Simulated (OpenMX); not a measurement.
# Na (Im-3m) in OpenMX: a series of runs

The runs below take Na through band structure, single point, equation of state, with PBE.

Everything below comes from runs of OpenMX 3.8.5. Logs are shortened: lines on timing, memory, paths and dates and some standing lists are left out, and cuts for length are marked.

## Step 1: The crystal as given

The structure is cubic, space group Im-3m (No. 229). The conventional cell has a = 4.282 Å, b = 4.282 Å, c = 4.282 Å, α = 90.00°, β = 90.00°, γ = 90.00°. Na (site symmetry m-3m) is surrounded by 8 Na at 3.71 Å.

## Step 2: Band structure, PBE

Na.dat reads:

```
System.CurrrentDirectory             ./
System.Name                          Na
DATA.PATH                            ./DFT_DATA13
level.of.stdout                      1
level.of.fileout                     0
Species.Number                       1
<Definition.of.Atomic.Species
  Na  Na9.0-s3p2             Na_PBE13
Definition.of.Atomic.Species>

Atoms.Number                         1
Atoms.SpeciesAndCoordinates.Unit     FRAC
<Atoms.SpeciesAndCoordinates
    1  Na    0.0000000000    0.0000000000    0.0000000000   4.500  4.500
Atoms.SpeciesAndCoordinates>

Atoms.UnitVectors.Unit               Ang
<Atoms.UnitVectors
    -2.1410000000    2.1410000000    2.1410000000
     2.1410000000   -2.1410000000    2.1410000000
     2.1410000000    2.1410000000   -2.1410000000
Atoms.UnitVectors>

scf.XcType                           GGA-PBE
scf.SpinPolarization                 off
scf.ElectronicTemperature            580.226
scf.energycutoff                     500.0
scf.maxIter                          100
scf.EigenvalueSolver                 band
scf.Kgrid                            9 9 9
scf.Mixing.Type                      rmm-diisk
scf.Init.Mixing.Weight               0.05
scf.Min.Mixing.Weight                0.001
scf.Max.Mixing.Weight                0.3
scf.Mixing.History                   25
scf.Mixing.StartPulay                8
scf.criterion                        1.0e-8
scf.stress.tensor                    on
MD.Type                              nomd
Band.dispersion                      on
Band.Nkpath                          6
<Band.kpath
   17   0.000000  0.000000  0.000000    0.500000 -0.500000  0.500000  G H
   12   0.500000 -0.500000  0.500000    0.000000  0.000000  0.500000  H N
   12   0.000000  0.000000  0.500000    0.000000  0.000000  0.000000  N G
   15   0.000000  0.000000  0.000000    0.250000  0.250000  0.250000  G P
   15   0.250000  0.250000  0.250000    0.500000 -0.500000  0.500000  P H
    9   0.250000  0.250000  0.250000    0.000000  0.000000  0.500000  P N
Band.kpath>
```

Potentials or basis: OpenMX 2013 PBE set, Na9.0-s3p2, grid cutoff 500 Ry.

Started as:

```
$ openmx Na.dat -nt 1 > Na.std
```

Na.out:

```text
Required cutoff energy (Ryd) for 3D-grids = 500.0000
      Used cutoff energy (Ryd) for 3D-grids = 482.3460, 482.3460, 482.3460
  Num. of grids of a-, b-, and c-axes = 40, 40, 40

  Num.Grid1.    40
  Num.Grid2.    40
  Num.Grid3.    40

  Cell_Volume =    264.914970076648 (Bohr^3)
  GridVol     =      0.004139296407 (Bohr^3)
  Cell vectors (bohr) of the grid cell (gtv)
    gtv_a = -0.101147583539,  0.101147583539,  0.101147583539
    gtv_b =  0.101147583539, -0.101147583539,  0.101147583539
    gtv_c =  0.101147583539,  0.101147583539, -0.101147583539
    |gtv_a| =  0.175192753752
    |gtv_b| =  0.175192753752
    |gtv_c| =  0.175192753752

***********************************************************

***********************************************************
                  SCF history at MD= 1
***********************************************************

   SCF=   1  NormRD=  1.000000000000  Uele= -10.570658974625
   SCF=   2  NormRD=  0.060672409307  Uele= -10.574392898767
   SCF=   3  NormRD=  0.057956604465  Uele= -10.577539575926
   SCF=   4  NormRD=  0.042498150721  Uele= -10.595353364624
   SCF=   5  NormRD=  0.031158723344  Uele= -10.607597815863
   SCF=   6  NormRD=  0.022829194340  Uele= -10.616057326018
   SCF=   7  NormRD=  0.016710106226  Uele= -10.621929192807
   SCF=   8  NormRD=  0.012217837991  Uele= -10.626022332415
   SCF=   9  NormRD=  0.000272593938  Uele= -10.636105108393
   SCF=  10  NormRD=  0.000016157337  Uele= -10.635790136283
   SCF=  11  NormRD=  0.000000478080  Uele= -10.635789476809
   SCF=  12  NormRD=  0.000000033591  Uele= -10.635789682020
   SCF=  13  NormRD=  0.000000003482  Uele= -10.635789699482
   SCF=  14  NormRD=  0.000000000142  Uele= -10.635789701353

***********************************************************
        Total energy (Hartree) at MD = 1
***********************************************************

  Uele.        -10.635789701353

  Ukin.         31.401059298305
  UH0.        -322.837997508653
  UH1.           0.000242260549
  Una.         -11.157294156550
  Unl.         -21.512975042168
  Uxc0.         -3.793254554874
  Uxc1.         -3.793254554874
  Ucore.       284.418633309744
  Uhub.          0.000000000000
  Ucs.           0.000000000000
  Uzs.           0.000000000000
  Uzo.           0.000000000000
  Uef.           0.000000000000
  UvdW           0.000000000000
  Utot.        -47.274840948521

  Note:
[... 19 lines left out ...]
  (see also PRB 72, 045121(2005) for the energy contributions)

  Chemical potential (Hartree)      -0.131121399220

***********************************************************
           Eigenvalues (Hartree) of SCF KS-eq.
***********************************************************

   Chemical Potential (Hatree) =  -0.13112139921990
   Number of States            =   9.00000000000001
   Eigenvalues
              Up-spin           Down-spin

   kloop=0
   k1=  -0.44444 k2=  -0.44445 k3=  -0.44444

    1   -2.08055749436403  -2.08055749436403
    2   -1.04988481463087  -1.04988481463087
    3   -1.04988481017439  -1.04988481017439
    4   -1.04972873280370  -1.04972873280370
    5   -0.00275332812752  -0.00275332812752
    6   -0.00275202781816  -0.00275202781816
    7    0.02127293813912   0.02127293813912
    8    0.21651183193304   0.21651183193304
    9    1.63086104916121   1.63086104916121

   kloop=1
   k1=  -0.44444 k2=  -0.44445 k3=  -0.33333

    1   -2.08054550408426  -2.08054550408426
    2   -1.04998081393167  -1.04998081393167
    3   -1.04978661538539  -1.04978661538539
    4   -1.04953250210972  -1.04953250210972
    5   -0.05481068282579  -0.05481068282579
    6   -0.03663128770754  -0.03663128770754
    7    0.03105682103080   0.03105682103080
    8    0.31993720244066   0.31993720244066
    9    1.57879494517302   1.57879494517302

   [... 362 further k-points ...]

   kloop=364
   k1=   0.00000 k2=  -0.00000 k3=   0.00000

    1   -2.08060391541028  -2.08060391541028
    2   -1.04921074531729  -1.04921074531729
    3   -1.04919594295151  -1.04919594295151
    4   -1.04919594055254  -1.04919594055254
    5   -0.24741194337287  -0.24741194337287
    6    1.29328939683190   1.29328939683190
    7    1.29328940479403   1.29328940479403
    8    1.29359815898273   1.29359815898273
    9    1.93565248490951   1.93565248490951

***********************************************************
                   Mulliken populations
***********************************************************

  Total spin moment (muB)   0.000000000

                    Up spin      Down spin     Sum           Diff
      1   Na      4.500000000  4.500000000   9.000000000   0.000000000

 Sum of MulP: up   =     4.50000 down          =     4.50000
              total=     9.00000 ideal(neutral)=     9.00000

  Decomposed Mulliken populations

    1   Na          Up spin      Down spin     Sum           Diff
            multiple
  s           0    1.000169959  1.000169959   2.000339918   0.000000000
   sum over m      1.000169959  1.000169959   2.000339918   0.000000000
  s           1    0.310673431  0.310673431   0.621346861   0.000000000
   sum over m      0.310673431  0.310673431   0.621346861   0.000000000
  s           2    0.000231203  0.000231203   0.000462405   0.000000000
   sum over m      0.000231203  0.000231203   0.000462405   0.000000000
   sum over m+mul  1.311074592  1.311074592   2.622149184   0.000000000
  px          0    1.000070273  1.000070273   2.000140546   0.000000000
  py          0    1.000070273  1.000070273   2.000140546   0.000000000
  pz          0    1.000070273  1.000070273   2.000140546   0.000000000
   sum over m      3.000210819  3.000210819   6.000421637   0.000000000
  px          1    0.062904891  0.062904891   0.125809783   0.000000000
  py          1    0.062904902  0.062904902   0.125809804   0.000000000
  pz          1    0.062904796  0.062904796   0.125809591   0.000000000
   sum over m      0.188714589  0.188714589   0.377429178   0.000000000
   sum over m+mul  3.188925408  3.188925408   6.377850816   0.000000000

***********************************************************
       xyz-coordinates (Ang) and forces (Hartree/Bohr)
***********************************************************

<coordinates.forces
  1
    1    Na     0.00000   0.00000   0.00000  -0.000000000003  0.000000000000 -0.000000000000
coordinates.forces>

***********************************************************
       Fractional coordinates of the final structure
***********************************************************

     1     Na     0.00000000000000   0.00000000000000   0.00000000000000
```

Na.std:

```text
*******************************************************
 Welcome to OpenMX   Ver. 3.8.5
 Copyright (C), 2002-2014, T. Ozaki
 OpenMX comes with ABSOLUTELY NO WARRANTY.
 This is free software, and you are welcome to
 redistribute it under the constitution of the GNU-GPL.
*******************************************************
[... 211 lines left out ...]
  Uzs   =       0.000000000000
  Uzo   =       0.000000000000
  Uef   =       0.000000000000
  UvdW  =       0.000000000000
  Utot  =     -47.274840948521

*******************************************************
             MD or geometry opt. at MD = 1
*******************************************************

outputting data on grids to files...

The calculation was normally finished.
```

It took 55 s on 1 thread of Intel Xeon Platinum 8259CL at 2.50GHz (Skylake/Cascade Lake), shared host; peak memory 0.65 GiB.

What came out:

```yaml
Free_energy: -1286.4171 eV
Pressure: -0.3 GPa
Band_gap_along_the_path: none (metal or under the smearing width)
```

Levels at the corners of the path, in eV from the Fermi level:
```
point  band 1  band 2  band 3  band 4  band 5  band 6  band 7  band 8
    Γ  -53.05  -24.98  -24.98  -24.98   -3.16   38.76   38.76   38.77
    H  -53.05  -25.00  -25.00  -25.00    4.89    4.89    4.90    7.61
    N  -53.04  -25.01  -24.99  -24.98    0.75    1.28   11.27   14.03
    Γ  -53.05  -24.98  -24.98  -24.98   -3.16   38.76   38.76   38.77
    P  -53.05  -24.99  -24.99  -24.99    2.77    2.77    2.77    4.28
  H|P  -53.05  -25.00  -25.00  -25.00    4.89    4.89    4.90    7.61
    N  -53.04  -25.01  -24.99  -24.98    0.75    1.28   11.27   14.03
```

Caveat: the basis of atomic orbitals isn't converged, which shifts pressures, moduli and gaps.

(Continued in part 2 of 2.)
